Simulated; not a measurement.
The cell is COD entry 1530902, as deposited and not checked against the literature; nothing was relaxed.

A run of the program printed the following.

```
basis.fft_grid_basis auto: the FFT boxes are laid along the combinations [[1, 0, -1], [0, 1, -1], [0, 0, 1]] of the cell's own vectors, 3.382, 3.382 and 6.749 Å long. The dense box has 18×18×36 points. Along the cell's own vectors, as sized, it would have 36×36×36, 4.00 times as many. Of the 6 symmetry operations that the crystal satisfies within crystal.symmetry.tolerance (time reversal apart; of a slab, those that keep its plane) the dense box along the cell's own vectors carries 6, and the one as laid loses 4 of those. basis.fft_grid_basis: typed keeps the cell's own vectors: state it where this run's energies or levels are differenced outside the engine with another run's, or held beside a run that keeps those vectors.
hamiltonian.pseudopotentials.datasets: crystal makes datasets for this crystal and solves the spheres of its atoms anew in each pass: cutoff 260.0 eV, the density's 1040.0 eV; for an error of 0.50 meV an atom under PBE, 1.5 meV for the cell; an energy difference from a run of another recipe may be off by several times the error for the cell, under r2SCAN by more, where some 0.1 meV an atom stays at smaller errors; Cl in spheres of 1.222 Å, 7 of its electrons in bands; Zr in spheres of 1.355 Å, 12 of its electrons in bands
band count auto-derived: 19 (N_el = 26.0; filled up to band 13; 17 by the electrons, moments and atoms)
Zr: output.efg is read without spin–orbit coupling, which moves field gradients at and beside such atoms by some per cent and up to a factor of two; PAW files take it under magnetization.noncollinear and magnetization.spin_orbit
Engine: dft
Pseudopotentials: kind: all_electron
Pseudopotential: Zr, paw, valence charge 12, recommended cutoff 260 eV (normal), Koelling and Harmon's equation, gaussian nucleus
Pseudopotential: Cl, paw, valence charge 7, recommended cutoff 260 eV (normal), Koelling and Harmon's equation, gaussian nucleus
Functional definition: PBE
  parameter kappa = 0.804
  parameter beta = 0.06672455060314922
  exchange = pbe_x(kappa = kappa, mu = beta*pi^2/3)
  correlation = pbe_c(beta = beta)
Crystal: 3 atoms, lattice volume = 63.990 Å³
Basis set: ecut = 260 eV, 611 PW (Γ), FFT grids on a1−a3, a2−a3, a3, exchange–correlation on 36×36×72 points (8 copies of the dense FFT grid, shifted against one another)
Bands: 19, of which v1, the nominal top of the filled ones, is band 13 counted from 1 (12 counted from 0)
Symmetry: 6 space group operations
Space group: R3m (ITA 160), of the structure as read, at distance tolerance 4.0e-5 Å
k-points: 85 of 729 (time reversal used)
Non-local potential: Zr, projectors of the file, l = 0: 2, l = 1: 2, l = 2: 2
Non-local potential: Cl, projectors of the file, l = 0: 1, l = 1: 1, l = 2: 2
PAW form: soft (Blöchl's): semilocal exchange-correlation on the pseudo side does not see the compensation charge
PAW one-centre angular grid: Zr, 590 points (default); XC on its mesh's 1887 points in the sphere
PAW one-centre angular grid: Cl, 110 points (default); XC on its mesh's 1941 points in the sphere
Initial density: superposition of atomic densities (neutral atoms: chi_scale 0, normalization atom)
Initial wavefunctions: pseudopotential atomic-orbital guess
Functional: x = pbe(κ = 0.804, μ = 0.2195149727645171), c = pbe(β = 0.06672455060314922)
iter 1 solved again at ethr=6.25e-3 eV; its pass at ethr=1.00e-1 eV (dr2=1.62e0 eV) is discarded
SCF iter   1: F=—  HF=-123048.519176 eV  |F-HF|=—  |Δ(HF+E_count)|=         —  Δρ=3.04e-2  dr2=1.57e0  ethr=6.25e-3  ⟨swp⟩=3.7  Hψ=8612  notcnv=0
preconditioner: auto → none  [insulator: Δε(μ)=1.034 eV  Ē_g=11.230 eV  σ=0.010 eV  W_gap=1.00  n_scr=16 (ndim 8)  ℏωp=19.7 eV  f_vac=0.016  D(μ)=0.00/eV (n_scr^D=0)  ε∞_Penn≈4.1]
SCF iter   2: F=—  HF=-123048.347676 eV  |F-HF|=—  |Δ(HF+E_count)|=   1.72e-1  Δρ=2.26e-2  dr2=9.12e-1  ethr=6.03e-3  ⟨swp⟩=4.5  Hψ=4546  notcnv=0  defer=15
SCF iter   3: F=—  HF=-123048.187512 eV  |F-HF|=—  |Δ(HF+E_count)|=   1.60e-1  Δρ=1.03e-2  dr2=1.49e-1  ethr=3.51e-3  ⟨swp⟩=4.1  Hψ=4419  notcnv=0
SCF iter   4: F=—  HF=-123048.168888 eV  |F-HF|=—  |Δ(HF+E_count)|=   1.86e-2  Δρ=4.26e-3  dr2=1.60e-2  ethr=5.74e-4  ⟨swp⟩=3.3  Hψ=4334  notcnv=0  defer=3
iter 5 solved again at ethr=2.18e-6 eV; its pass at ethr=6.17e-5 eV (dr2=5.67e-4 eV) is discarded
SCF iter   5: F=—  HF=-123048.169590 eV  |F-HF|=—  |Δ(HF+E_count)|=   7.03e-4  Δρ=9.41e-4  dr2=5.55e-4  ethr=2.18e-6  ⟨swp⟩=2.5  Hψ=7723  notcnv=0  defer=26
SCF iter   6: F=—  HF=-123048.169752 eV  |F-HF|=—  |Δ(HF+E_count)|=   1.62e-4  Δρ=3.16e-4  dr2=3.95e-5  ethr=2.13e-6  ⟨swp⟩=3.1  Hψ=3111  notcnv=0  defer=23
SCF iter   7: F=—  HF=-123048.169799 eV  |F-HF|=—  |Δ(HF+E_count)|=   4.70e-5  Δρ=5.43e-5  dr2=3.21e-6  ethr=1.52e-7  ⟨swp⟩=3.1  Hψ=4204  notcnv=0  defer=7
SCF iter   8: F=—  HF=-123048.169799 eV  |F-HF|=—  |Δ(HF+E_count)|=   7.62e-7  Δρ=1.29e-5  dr2=2.40e-7  ethr=1.24e-8  ⟨swp⟩=3.0  Hψ=3191  notcnv=0  defer=1
SCF iter   9: F=—  HF=-123048.169799 eV  |F-HF|=—  |Δ(HF+E_count)|=   4.44e-9  Δρ=9.55e-6  dr2=1.61e-7  ethr=9.22e-10  ⟨swp⟩=3.3  Hψ=3447  notcnv=0
SCF iter  10: F=-123048.169799 eV  HF=-123048.169799 eV  |F-HF|=6.98e-9  |Δ(HF+E_count)|=   4.28e-8  Δρ=2.34e-6  dr2=8.54e-9  ethr=6.20e-10  ⟨swp⟩=3.0  Hψ=2869  notcnv=0
SCF 1 converged in 10 iterations: F = -123048.169799 eV  dr2 = 8.54e-9
  Residual-converged pass: ⟨swp⟩=3.0  Hψ=3351  notcnv=0  max |occ|·‖R‖ = 6.0e-6 eV (tolerance 6.5e-6 eV)  dr2=8.14e-9  dr2_onsite=2.75e-9  max |Δocc| = 0.0e0
  greatest PAW one-centre occupation: 0.994 electrons in one spin orbital (limit 2), on the Zr atom at site 0 (counted from 0), in its partial waves of l = 0
NSCF: frozen V_eff on 65 k-points
SCF converged after 10 iterations
Free energy (F): -123048.169799 eV
Harris-Foulkes:  -123048.169799 eV  (|F-HF|=6.98e-9)
Internal energy: -123048.169799 eV  (E = F + TS)
E sigma→0 (E₀):  -123048.169799 eV
Past the cutoff: the bands carry plane waves up to 1.75 times it, of which those up to 1.5 times it add -0.000157 eV an atom, each by itself; the spheres take 0.000083 eV an atom off the energy for waves past 1.75 times it
By the cutoff:   a pressure is off by up to 0.005 GPa (1.2 times the spheres' own share and the shells' term, over an atom's volume, and 0.004 GPa: a bound that held against runs at twice the plane waves)
Past the cutoffs: a stress includes 0.0008 GPa for waves and charges beyond them, in addition to the slope of what the spheres take
In the spheres:  the bands' charges fall short by 4.0e-7 e at most (sound up to 1e-3)
Fermi energy:    11.118485 eV
--- Per-component energies (eV) ---
  The terms above E_closure are by the made datasets' own strengths, without shells solved beside the bands.
--- Forces (eV/Å), atoms counted from 1 ---
  atom   1  Zr     0.00000000     0.00000000    -0.05552326
  atom   2  Cl     0.00000000     0.00000000    -0.10797666
  atom   3  Cl     0.00000000    -0.00000000     0.16350709
  max |Σ_I F_I| component: 7.17e-6 eV/Å
--- Stress (GPa, compression-positive) ---
        2.596675       0.000000      -0.000000
        0.000000       2.596675      -0.000000
        0.000000      -0.000000       3.335579
  P = ⅓ Tr σ = 2.8430 GPa (28.430 kbar)
--- PAW observables at the nuclei: V_zz in 10²¹ V/m², potentials from the cell's mean, atoms counted from 1 ---
  atom   1  Zr V_zz =    +3.020279   η = 0.0000   by run symmetry: allowed
            electrostatic potential = -5922.288787 V   contact ρ = 490572.341188 e/Å³
  atom   2  Cl V_zz =    +0.375594   η = 0.0000   by run symmetry: allowed
            electrostatic potential = -1777.100562 V   contact ρ = 24120.321631 e/Å³
  atom   3  Cl V_zz =    +0.200114   η = 0.0000   by run symmetry: allowed
            electrostatic potential = -1777.088027 V   contact ρ = 24120.276668 e/Å³
--- Band table (eV; the first three rows and the last of 85) ---
  k-point 0: bands = ["-38.8526", "-17.1592", "-16.6502", "-16.6502", "-7.2998", "-6.4590", "3.0314", "6.0996", "6.0996", "6.2113", "6.2959", "6.2959", "9.9660", "11.9291", "11.9291", "12.7101", "12.7101"]
  k-point 1: bands = ["-38.8464", "-17.1413", "-16.7180", "-16.6641", "-7.1965", "-6.4481", "3.1892", "5.6602", "5.8510", "6.1083", "6.1592", "6.2633", "10.0198", "11.7231", "12.0746", "12.7281", "12.8925"]
  k-point 2: bands = ["-38.8308", "-17.0956", "-16.8853", "-16.6991", "-6.9295", "-6.4192", "3.5555", "4.7742", "5.1515", "5.8146", "6.0571", "6.1491", "9.9022", "11.7723", "12.5481", "12.8983", "13.2725"]
  k-point 84: bands = ["-38.8464", "-17.1419", "-16.7180", "-16.6641", "-7.0241", "-6.6510", "3.9860", "4.8255", "5.6195", "6.0533", "6.1542", "6.2207", "10.2599", "11.9031", "12.0158", "12.6382", "12.9343"]
```

The cell and starting positions:

```
CELL_PARAMETERS angstrom
1.69100 0.97630 6.46000
-1.69100 0.97630 6.46000
0.00000 -1.95260 6.46000
ATOMIC_POSITIONS crystal
Zr 0.00000 0.00000 0.00000
Cl 0.57900 0.57900 0.57900
Cl 0.75400 0.75400 0.75400
```

Parts of the input that the log doesn't repeat:

```yaml
  band_path:
    path:
      - [0.0, 0.0, 0.0]
      - [0.5, 0.5, 0.5]
      - [0.8181064894, 0.1818935106, 0.5]
      - [0.5, -0.1818935106, 0.1818935106]
      - [0.5, 0.0, 0.0]
      - [0.0, 0.0, 0.0]
      - [0.3409467553, -0.3409467553, 0.0]
      - [0.6590532447, 0.0, 0.3409467553]
      - [0.5, 0.0, 0.5]
    npoints: 8
output:
  forces: true
  stress: true
  eigenvalues: true
  efg: { contact_densities: true }
```

Problem. Write the input that produced this log.

Solution. 
```yaml
crystal:
  lattice:
    - [1.6910004513, 0.9762995657, 6.46]
    - [-1.6910004513, 0.9762995657, 6.46]
    - [0.0, -1.9525991315, 6.46]
  atoms:
    - { symbol: Zr, position: [0.0, 0.0, 0.0] }
    - { symbol: Cl, position: [0.579, 0.579, 0.579] }
    - { symbol: Cl, position: [0.754, 0.754, 0.754] }
kpoints:
  mp_grid: { grid: [9, 9, 9] }
  band_path:
    path:
      - [0.0, 0.0, 0.0]
      - [0.5, 0.5, 0.5]
      - [0.8181064894, 0.1818935106, 0.5]
      - [0.5, -0.1818935106, 0.1818935106]
      - [0.5, 0.0, 0.0]
      - [0.0, 0.0, 0.0]
      - [0.3409467553, -0.3409467553, 0.0]
      - [0.6590532447, 0.0, 0.3409467553]
      - [0.5, 0.0, 0.5]
    npoints: 8
scf:
  occupations: { method: fermi_dirac, width: 0.01 }
hamiltonian:
  xc: pbe
  pseudopotentials: { kind: all_electron, datasets: crystal }
output:
  forces: true
  stress: true
  eigenvalues: true
  efg: { contact_densities: true }
```
This is the input that was run; digits and keys that the log doesn't show could differ in an equivalent one.

Timing: the run behind this (3 atoms in its input) took 71 s of wall time on one thread (processor not recorded). The program was a development build.
